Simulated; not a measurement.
**TiAu: the effect of functional**

TiAu:

```
Au Ti
1.0
     3.23216    0.00000    0.00000
     0.00000    3.23216    0.00000
     0.00000    0.00000    3.23216
Au Ti
1 1
Direct
  0.00000 0.00000 0.00000
  0.50000 0.50000 0.50000
```

Measurements of this composition are mostly on another form, of space group No. 51.

The cell isn't the ideal one: volume scaled by 0.98.

Alike in all runs:

- Program: an electronic-structure code
- Task: single point
- Potentials or basis: built-in PAW
- k mesh: 8 × 8 × 8
- Occupations: fermi-dirac, width 0.05 eV
- Spin: no spin polarisation

| functional | cutoff | pressure (GPa) |
| --- | --- | --- |
| LDA | 420 eV (not typed: the program's choice for these potentials) | ? |
| PBEsol | 420 eV (not typed: the program's choice for these potentials) | -2.1 |
| r2SCAN | 500 eV (not typed: the program's choice for these potentials) | 1.4 |

Question: What does the run with functional LDA give?

Answer: Pressure -6.5 GPa.

Caveats: the PAW data sets come from PBE, with cores solved anew for the run's functional, which leaves a small shift of forces and pressure.

Wall time of the runs with 2 atoms in the input: PBEsol single point, 0.52 s; LDA single point, 0.56 s; r2SCAN single point, 0.91 s. They ran on 2 threads of AMD EPYC 9R45 (Zen 5). This isn't a like-for-like benchmark. The hosts were shared, so the times are rough. The program was a development build.
